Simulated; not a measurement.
Li2S:

```xyz
3
Lattice="0.0000 2.8445 2.8445 2.8445 0.0000 2.8445 2.8445 2.8445 0.0000" Properties=species:S:1:pos:R:3 pbc="T T T"
S     0.0000    0.0000    0.0000
Li    4.2668    4.2668    4.2668
Li    1.4223    1.4223    1.4223
```

* Program: an electronic-structure code
* Task: relaxation of cell and atoms
* Functional: revPBE
* Potentials or basis: built-in PAW
* Cutoff: 420 eV (not typed: the program's choice for these potentials)
* k mesh: 8 × 8 × 8
* Occupations: fermi-dirac, width 0.05 eV
* Spin: no spin polarisation

At the start: volume 15.34 Å³/atom.

Question: How do energy, volume and symmetry change on relaxing?

Answer: It ends after 4 steps and the volume is 16.04 Å³/atom (+4.5 %); space group Fm-3m (No. 225, to 0.05 Å).

Step by step:
| step | energy change (eV) | largest force (eV/Å) | volume (Å³) |
| --- | --- | --- | --- |
| 1 | 0.0000 | 0.0000 | 46.03 |
| 2 | -0.0102 | 0.0000 | 47.35 |
| 3 | -0.0118 | 0.0000 | 48.11 |
| 4 | -0.0119 | 0.0000 | 48.11 |

Final structure:
```yaml
crystal:
  lattice:
    - [0.00000, 2.88661, 2.88661]
    - [2.88661, 0.00000, 2.88661]
    - [2.88661, 2.88661, 0.00000]
  atoms:
    - { symbol: S, position: [0.00000, 0.00000, 0.00000] }
    - { symbol: Li, position: [0.75000, 0.75000, 0.75000] }
    - { symbol: Li, position: [0.25000, 0.25000, 0.25000] }
```

Caveat: the plane-wave basis is chosen anew once the cell has moved, so the energies of steps on either side of that aren't comparable; the PAW data sets come from PBE, with cores solved anew for the run's functional, which leaves a small shift of forces and pressure.

The revPBE cell relaxation behind this (3 atoms in its input) took 2.4 s on 2 threads of Intel Xeon Platinum 8259CL (Skylake/Cascade Lake), with a peak memory of 0.38 GiB. Launch command: `dft run input.yaml --threads 2 --pin off --max-ram 5632MiB --backend cpu --events-out ev --progress --plain --runs-dir out`. The host was shared with other jobs. The program was a development build.
